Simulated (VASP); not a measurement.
# ZrO₂: G0W0 on PBE, by k mesh and long-wave term of the screening

ZrO₂, Fm-3m (no. 225), 3 atoms in the cell. PBE, GW; PAW potentials Zr_sv_GW, O_GW (PBE set).

| k mesh | Long-wave term of the screening | Quasiparticle gap on the mesh (eV) | Gap of the starting point on the mesh (eV) | Quasiparticle gap at the zone centre (eV) | Starting gap at the zone centre (eV) | Correction of the gap between the band edges on the mesh (eV) | Time (s) |
|---|---|---|---|---|---|---|---|
| 2 × 2 × 2 | perturbation theory (k.p) | 4.20 | 3.08 | 4.85 | 3.63 | 1.12 | 7.5 |
| 2 × 2 × 2 | finite differences along k (LPEAD) | 4.70 | 3.08 | 5.35 | 3.63 | 1.62 | 8.0 |
| 3 × 3 × 3 | perturbation theory (k.p) | 5.30 | 3.89 | 5.30 | 3.89 | 1.40 | 13 |
| 3 × 3 × 3 | finite differences along k (LPEAD) | 5.35 | 3.89 | 5.35 | 3.89 | 1.45 | 13 |
| 4 × 4 × 4 | perturbation theory (k.p) | 4.67 | 3.36 | 5.30 | 3.89 | 1.31 | 32 |
| 4 × 4 × 4 | finite differences along k (LPEAD) | 4.68 | 3.36 | 5.31 | 3.89 | 1.32 | 32 |

Limits: rows 1, 2, 5, 6: the gaps are those between levels on the mesh, so a band edge that lies off it isn't seen; rows 3, 4: the gaps are those between levels on the mesh, so a band edge that lies off it isn't seen; an odd mesh misses the points of the zone boundary, where band edges often lie.

## Input of the first row

INCAR.step1:
```
SYSTEM = ZrO2
PREC = Accurate
ENCUT = 500
ISMEAR = 0
SIGMA = 0.05
LASPH = .True.
LREAL = .False.
GGA = PE
ALGO = Normal
EDIFF = 1E-8
NELM = 150
LWAVE = .True.
LCHARG = .False.
```

INCAR.step2, as INCAR.step1 but for:
```
- ALGO = Normal
- NELM = 150
+ ALGO = Exact
+ NELM = 1
+ ISTART = 1
+ NBANDS = 100
+ LOPTICS = .True.
```

INCAR.step3:
```
SYSTEM = ZrO2
PREC = Accurate
ENCUT = 500
ISMEAR = 0
SIGMA = 0.05
LASPH = .True.
LREAL = .False.
GGA = PE
ALGO = EVGW0
NBANDS = 100
NBANDSGW = 16
ENCUTGW = 130
NOMEGA = 50
PRECFOCK = Fast
ISTART = 1
LWAVE = .False.
LCHARG = .False.
NELMGW = 1
OMEGAMAX = 20
```

KPOINTS:
```
k-points
0
Gamma
  2 2 2
```

POSCAR:
```
ZrO2
1.0
    0.0000000000      2.5450727058      2.5450727058
    2.5450727058      0.0000000000      2.5450727058
    2.5450727058      2.5450727058      0.0000000000
Zr O
1 2
Direct
    0.0000000000      0.0000000000      0.0000000000
    0.7500000000      0.7500000000      0.7500000000
    0.2500000000      0.2500000000      0.2500000000
```

Commands (each step's output is kept before the next begins):
```
cat potpaw_PBE.64/Zr_sv_GW/POTCAR potpaw_PBE.64/O_GW/POTCAR > POTCAR
cp INCAR.step1 INCAR
mpirun -np 4 vasp_std > vasp.out
cp INCAR.step2 INCAR
mpirun -np 4 vasp_std > vasp.out
cp INCAR.step3 INCAR
mpirun -np 4 vasp_std > vasp.out
```

Changes of the last row against the first:
```
(step 1)
+ KPAR = 4
(step 2)
+ LPEAD = True
+ KPAR = 4
(step 3)
+ KPAR = 4
(KPOINTS)
-  2 2 2
+  4 4 4
```

VASP 6.6.1 took 7.5 s on 4 cores (AMD EPYC 9R45 (Zen 5)), a shared host.
